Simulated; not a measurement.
**LuPd$_{3}$, one cell by several methods**

```
Lu Pd
1.0
     4.02900    0.00000    0.00000
     0.00000    4.02900    0.00000
     0.00000    0.00000    4.02900
Lu Pd
1 3
Direct
  0.00000 0.00000 0.00000
  0.00000 0.50000 0.50000
  0.50000 0.00000 0.50000
  0.50000 0.50000 0.00000
```

Atoms are numbered in the order listed.

Conventional cell: a = 4.029 Å, b = 4.029 Å, c = 4.029 Å, α = 90.00°, β = 90.00°, γ = 90.00°. Lu (atom 1) has 12 Pd at 2.85 Å as nearest neighbours. Pd (atom 2) has 4 Lu at 2.85 Å and 8 Pd at 2.85 Å as nearest neighbours.

The cell comes from COD entry 1523562, which wasn't checked; take it as a given geometry.

Spin polarisation is left out, and whether a magnetic state lies lower isn't shown here.

Spin–orbit coupling is left out, though it moves levels of the heavy atoms by tenths of an eV or more.

Methods: DFT, LDA, PAW with the program's default frozen-core files, scalar-relativistic; DFT, LDA, all-electron PAW with datasets made for the crystal, scalar-relativistic; DFT, LDA, all-electron LAPW, scalar-relativistic.

For PAW: a Γ-centred 10×10×10 k mesh, Fermi–Dirac smearing of 0.05 eV, cutoff 420 eV, no spin polarisation; the PAW files were made with PBE, and the program remakes their frozen cores for this functional. The crystal-made all-electron datasets (AE datasets) take a cutoff of 340 eV at this cell. LAPW targets a basis error of 1 meV/atom. The runs share mesh, smearing and spin set-up. Plane-wave (PAW) pressures include the program's estimate of the Pulay term.

Stress and pressure are positive in compression.

Spin–orbit coupling is left out, which moves gradients at and beside heavy atoms by some per cent and at worst by a factor of two.

In a metal, gradients converge slowly with the k mesh: the values move by tens of per cent from one mesh to another, at times in sign, so only the comparison on one mesh counts.

Levels count from the Fermi level.

| quantity | PAW | AE datasets | LAPW |
| --- | --- | --- | --- |
| pressure (GPa) | -6.43 | -6.44 | -6.44 |
| highest filled level at M (eV) | -0.898 | -0.896 | -0.896 |
| lowest empty level at M (eV) | 2.098 | 2.099 | 2.099 |
| highest filled level at R (eV) | -0.265 | -0.263 | -0.263 |
| lowest empty level at R (eV) | 0.852 | 0.848 | 0.849 |
| highest filled level at X (eV) | -0.775 | -0.777 | -0.777 |
| lowest empty level at X (eV) | 0.068 | 0.069 | 0.069 |
| largest principal field gradient Vzz at Pd2 (10²¹ V/m²) | -7.50 | -7.41 | – |

PAW's pressure differs from the LAPW value by about 0.01 GPa or less. Datasets made for the crystal and LAPW share parts of one code, so their agreement isn't an independent check.

Timing: 3 timed runs behind this (inputs of 4 atoms) took 38 s to 3.1 min of wall time each, on one thread of Arm Neoverse V1. Launch command: `dft run input.yaml --threads 1 --pin off --max-ram 4096MiB --backend cpu --events-out ev --progress --plain --runs-dir out`. The hosts were shared, so the times are rough. The program was a development build.
